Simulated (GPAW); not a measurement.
Wanted: an ASE script for a GPAW 26.7.0 run.

```yaml
Task: optical spectrum
Functional: LDA
Potentials_or_basis: the program's PAW data sets (release 1.2.1) made for this functional
Cutoff: 400 eV
Basis: pw
k_mesh: 8 × 8 × 5
Occupations: fermi-dirac, width 0.05 eV
Spin: no spin polarisation
Eta: 0.1 eV
Response_ecut: 50 eV
Scissors: 0 eV
Kernel: RPA
Maxiter: 150
Response_k_mesh: 16 × 16 × 10
Domega0: 0.05 eV
Omega2: 10 eV
Response_bands: 33
Directions: "[\"x\", \"y\", \"z\"]"
Intraband: yes
```

The structure of TiMo lies in TiMo.xyz:

```xyz
2
Lattice="1.5935720000 -2.3604228448 0.0000000000 1.5935720000 2.3604228448 0.0000000000 0.0000000000 0.0000000000 4.2507215034" Properties=species:S:1:pos:R:3 pbc="T T T"
Mo     0.0000000000      0.0000000000      0.0000000000
Ti     1.5935720000      0.0000000000      2.1253607517
```

The cell comes from a database or a generator and needn't be the stable form of this composition.

One way to write it, as run:

run.py

```python
from ase.dft.bandgap import bandgap
from ase.io import read, write
from gpaw import GPAW, PW
from gpaw.response.df import DielectricFunction

atoms = read('TiMo.xyz')

calc = GPAW(mode=PW(400),
            xc='LDA',
            kpts={'size': (8, 8, 5), 'gamma': True},
            occupations={'name': 'fermi-dirac', 'width': 0.05},
            nbands=26,
            convergence={'density': 1e-06},
            maxiter=150,
            txt='gpaw.txt')
atoms.calc = calc
energy = atoms.get_potential_energy()
calc.write('gs.gpw')
write('result.traj', atoms)
print(f'Energy: {energy:.6f} eV')
print('Fermi level:', round(calc.get_fermi_level(), 4), 'eV')
print(f'Gap: {bandgap(calc)[0]:.4f} eV, direct: {bandgap(calc, direct=True)[0]:.4f} eV')

dense = calc.fixed_density(kpts={'size': (16, 16, 10), 'gamma': True},
                           nbands=39, convergence={'bands': 33, 'eigenstates': 1e-7},
                           update_fermi_level=True, txt='dense.txt')
dense.write('dense.gpw', mode='all')

df = DielectricFunction('dense.gpw', frequencies={'type': 'nonlinear', 'domega0': 0.05, 'omega2': 10},
                        eta=0.1, ecut=50, nbands=33, rate='eta', txt='df.txt')
for direction in ['x', 'y', 'z']:
    df.get_dielectric_function(xc='RPA', direction=direction, filename=f'df_{direction}.csv')
```

Potentials or basis: the program's PAW data sets (release 1.2.1) made for this functional, pw.

Run with:

```bash
$ OMP_NUM_THREADS=1 python run.py
```

It gave:

The band gap on the k mesh is none (metal or under the smearing width).

Caveat: the intraband term hangs on this k mesh; the long-wavelength limit can be off by several per cent where d states take part; independent-particle spectra lack excitons.

Run time: 3 min on 1 thread of Arm Neoverse V2 (shared host), peak memory 0.55 GiB.
